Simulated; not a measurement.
Input of a run:

Contents of input.yaml:

```yaml
crystal:
  lattice:
    - [0.0, 2.223, 2.223]
    - [2.223, 0.0, 2.223]
    - [2.223, 2.223, 0.0]
  atoms:
    - { symbol: Ta, position: [0.0, 0.0, 0.0] }
    - { symbol: C, position: [0.5, 0.5, 0.5] }
kpoints:
  mp_grid: { grid: [10, 10, 10] }
scf:
  occupations: { method: fermi_dirac, width: 0.05 }
hamiltonian:
  xc: blyp
  dispersion: d3bj
  pseudopotentials: { kind: all_electron, lapw: { basis_error: 0.001 } }
output:
  forces: true
  stress: true
relax:
  f_tol: 0.005
  max_steps: 60
  cell: {}
```

Potentials or basis: all-electron LAPW, scalar-relativistic.

The run is started by

```console
$ dft run input.yaml --threads 1 --pin off --max-ram 3072MiB --backend cpu --events-out ev --progress --plain --runs-dir out
```

**Question.** Predict the relaxed cell.

**Answer.** a = 3.145 Å, b = 3.145 Å, c = 3.145 Å, α = 60.00°, β = 60.00°, γ = 60.00°.

**Question.** Predict the space group after relaxing (to 0.05 Å).

**Answer.** Fm-3m (No. 225).

**Question.** Predict the relaxed volume.

**Answer.** 11.00 Å³/atom.

Final structure:
```
CELL_PARAMETERS angstrom
0.00000 2.22376 2.22376
2.22376 0.00000 2.22376
2.22376 2.22376 0.00000
ATOMIC_POSITIONS crystal
Ta 0.00000 0.00000 0.00000
C 0.50000 0.50000 0.50000
```

The run has no spin-orbit coupling, so splittings on Ta are missing.

The BLYP+D3(BJ) cell relaxation behind this (2 atoms in its input) took 24 s on one thread of Arm Neoverse V1, with a peak memory of 0.34 GiB. The host was shared, and the program was a development build.
